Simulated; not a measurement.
How RbBr answers to pressure

Space group Pm-3m (No. 221). a = 4.126 Å, b = 4.126 Å, c = 4.126 Å, α = 90.00°, β = 90.00°, γ = 90.00°
| atom | site | symmetry | x | y | z |
| --- | --- | --- | --- | --- | --- |
| Rb | 1a | m-3m | 0.0000 | 0.0000 | 0.0000 |
| Br | 1b | m-3m | 0.5000 | 0.5000 | 0.5000 |

The runs use the primitive cell with vectors (4.126, 0.000, 0.000), (0.000, 4.126, 0.000), (0.000, 0.000, 4.126) Å, to which the k mesh refers.

Structure from Materials Project entry mp-23303 (possibly hypothetical), not relaxed further.

Method: DFT, r2SCAN, all-electron LAPW, scalar-relativistic.

The runs use a Γ-centred 7×7×7 k mesh, Fermi–Dirac smearing of 0.03 eV, basis error target 1 meV/atom, no spin polarisation.

The cell is scaled evenly with fractional coordinates held. Semilocal gaps are too small, but their slopes carry over better.

```json
{"V/V(cell)": "0.9500", "P (GPa)": "1.03", "gap on the k mesh (eV)": "5.060"}
{"V/V(cell)": "0.9750", "P (GPa)": "0.49", "gap on the k mesh (eV)": "4.952"}
{"V/V(cell)": "1.0000", "P (GPa)": "0.02", "gap on the k mesh (eV)": "4.852"}
{"V/V(cell)": "1.0250", "P (GPa)": "-0.38", "gap on the k mesh (eV)": "4.759"}
```

(1) From the rows at 0.9750 and 1.0250, what is the bulk modulus at the cell's volume?

(2) What are the gap's volume deformation potential and pressure coefficient?

(3) Predict the row at V/V(cell) = 1.0500. How far is a linear estimate of P off?

Answers

(1) B = −ΔP/Δln V = −[(-0.38) − (0.49)]/0.05001 = 17.4 GPa.

(2) dEg/dln V = (4.759 − 4.952)/0.05001 = -3.86 eV, and dEg/dP = −(dEg/dln V)/B = 222 meV/GPa: pressure widens the gap.

(3) P = -0.73 GPa, gap 4.672 eV. The linear estimate P(cell) − B ln(V/V(cell)) = -0.83 GPa misses by 0.10 GPa, since the modulus falls on expansion.

Timing: 5 timed runs behind this (inputs of 2 atoms) needed 5.9 to 12 s of wall time each (median 6 s), on one thread (processor not recorded). The program was a development build.
